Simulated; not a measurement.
AgO: convergence with k mesh

AgO:

```
Ag O
1.0
     0.00000    2.40800    2.40800
     2.40800    0.00000    2.40800
     2.40800    2.40800    0.00000
Ag O
1 1
Direct
  0.00000 0.00000 0.00000
  0.75000 0.75000 0.75000
```

```yaml
Program: an electronic-structure code
Task: convergence study
Functional: PBE
Potentials_or_basis: PseudoDojo standard (PBE files)
Cutoff: 1143 eV
Density_cutoff: 4572 eV
k_mesh: 3 × 3 × 3
Occupations: fermi-dirac, width 0.05 eV
Spin: spin-orbit coupling, no magnetisation
```

These are the settings of the first run; the series varies k mesh, with any setting tied to it.

Hardware: 2 threads of Intel(R) Xeon(R) Processor @ 2.50GHz (Skylake/Cascade Lake), on a shared host.

```csv
k mesh,"energy less the tightest run, at zero smearing (meV/atom)",pressure (GPa),SCF cycles,CPU time (s),peak memory (GiB)
3 × 3 × 3,-4.91,18.64,8,5.3,0.41
4 × 4 × 4,-13.06,18.18,8,9.3,0.45
5 × 5 × 5,-3.60,18.20,8,11,0.46
6 × 6 × 6,4.82,18.16,8,16,0.49
7 × 7 × 7,0.43,18.10,8,21,0.5
9 × 9 × 9,-0.05,18.14,8,35,0.56
11 × 11 × 11,0.15,18.17,8,52,0.64
13 × 13 × 13,0.29,18.15,8,74,0.74
16 × 16 × 16,0.00,18.15,8,130,0.96
```

Against the tightest run, the energy stays within 1 meV/atom from 7 × 7 × 7 on; the pressure stays within 0.1 GPa from 4 × 4 × 4 on. Meshes of other sizes hit other points, so gaps and Fermi surfaces needn't settle smoothly. The tightest run that finished is the yardstick and may itself not be fully converged.

Caveat, for the tightest run too: so large a pressure means that the cell lies far from this level's equilibrium, or that cutoff or potentials fall short.
